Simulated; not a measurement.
**An elastic constant from a strain scan in MgCl$_{2}$**

Level of theory: DFT PBEsol, scalar-relativistic, plane waves, PAW. Settings: plane waves to 420 eV, k-mesh 9×9×4 (Γ-centred), Gaussian smearing 0.05 eV. No spin polarisation. Energies are free energies at this smearing, counted from the undisturbed cell; pressure is positive in compression.

Reference structure (as given, not relaxed at this level; it stands at -0.2 GPa; this form isn't the usual structure):

```yaml
crystal:
  lattice:
    - [3.64100, 0.00000, 0.00000]
    - [-1.82050, 3.15320, 0.00000]
    - [0.00000, 0.00000, 5.92700]
  atoms:
    - { symbol: Mg, position: [0.00000, 0.00000, 0.00000] }
    - { symbol: Cl, position: [0.33333, 0.66667, 0.23000] }
    - { symbol: Cl, position: [0.66667, 0.33333, 0.77000] }
```

The cell holds layers and no dispersion correction was added, so their binding is poorly described.

The cell is strained by ε times the Voigt pattern (1, 0, 0, 0, 0, 0) (xx, yy, zz, yz, xz, xy; engineering shear) with fractional coordinates fixed. The cell holds 3 atoms in V0 = 68.05 Å³. The stress column is τ = (1/V0) dE/dε, got from the stress tensor σ (compression positive) at each point as −det(1 + εP) σ : P(1 + εP)⁻¹, with P the pattern as a tensor.

| ε | ΔE (meV/atom) | τ (GPa) |
| --- | --- | --- |
| -0.0400 | 7.565 | -3.288 |
| -0.0300 | 3.653 | -2.252 |
| -0.0200 | 1.154 | -1.290 |
| -0.0100 | -0.032 | -0.397 |
| 0.0000 | 0.000 | 0.431 |
| 0.0100 | 1.162 | 1.200 |
| 0.0200 | 3.373 | 1.913 |
| 0.0300 | 6.556 | 2.575 |
| 0.0350 | 8.490 | 2.887 |
| 0.0400 | ? | ? |

Task: Which combination of elastic constants does this scan measure, and how large is it?

Result: For small ε, τ = τ0 + Kε with K = pᵀCp, which for this pattern is C11 in the Cartesian frame shown. The parabola through τ at ε = -0.0100, 0 and 0.0100 has slope K = 80 GPa at zero. The energies per cell, E = NΔE, of the wider pair ε = ±0.0300 give K = 2[E(ε₊)/ε₊ − E(ε₋)/ε₋]/[(ε₊ − ε₋)V0] = 80 GPa, in agreement. These are clamped-ion values.

Task: Predict the withheld row at ε = 0.0400 from the harmonic law, and compare.

Result: ΔE = V0(τ0 ε + Kε²/2)/N = 11.489 meV/atom and τ = 3.63 GPa. The calculation gives 10.641 meV/atom and 3.19 GPa: the energy lies 7 % below the harmonic value, as bonds soften when stretched.

Forces appear on the atoms along this scan, and letting them relax would lower the energy and soften the response.

Time and hardware: 10 of the runs behind this (PBEsol single point; inputs of 3 atoms) needed 2.2 to 7.1 s of wall time each (median 4.4 s), on one thread (processor not recorded). The program was a development build.
